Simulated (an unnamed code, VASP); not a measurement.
**One calculation of Li, two programs**

```
Li
1.0
    -1.76750    1.75000    1.75000
     1.75000   -1.76750    1.75000
     1.75000    1.75000   -1.76750
Li
1
Direct
  0.00000 0.00000 0.00000
```

Change from the starting cell: equal xy, yz and zx shear strains of -1 %, PAW files.

Alike in both runs: task electric field gradients; functional LDA; k mesh 13 × 13 × 13; occupations fermi-dirac, width 0.05 eV; no spin polarisation.

```csv
,VASP,unnamed code
version,VASP 6.6.1,unnamed code
potentials or method,"VASP PAW LDA potentials, release 64 (Li_sv)","PAW with the unnamed code's default frozen-core files, scalar-relativistic"
plane-wave cutoff (eV),520,420
valence electrons in the cell,3,3
```

```csv
,VASP,unnamed code,unnamed code less VASP
Vzz of the field gradient on the site that differs most (V/Å²),0.1,0.1,-0.01
```

Run times:

- unnamed code: 1.8 s of wall time on 1 thread of an Intel Xeon Platinum 8488C (Sapphire Rapids), started by `dft run input.yaml --threads 1 --pin off --max-ram 3072MiB --backend cpu --events-out ev --progress --plain --runs-dir out`.

Each run was timed once on a host shared with other jobs, which can slow it. A time includes anything else that the run computed. The unnamed code was a development build.
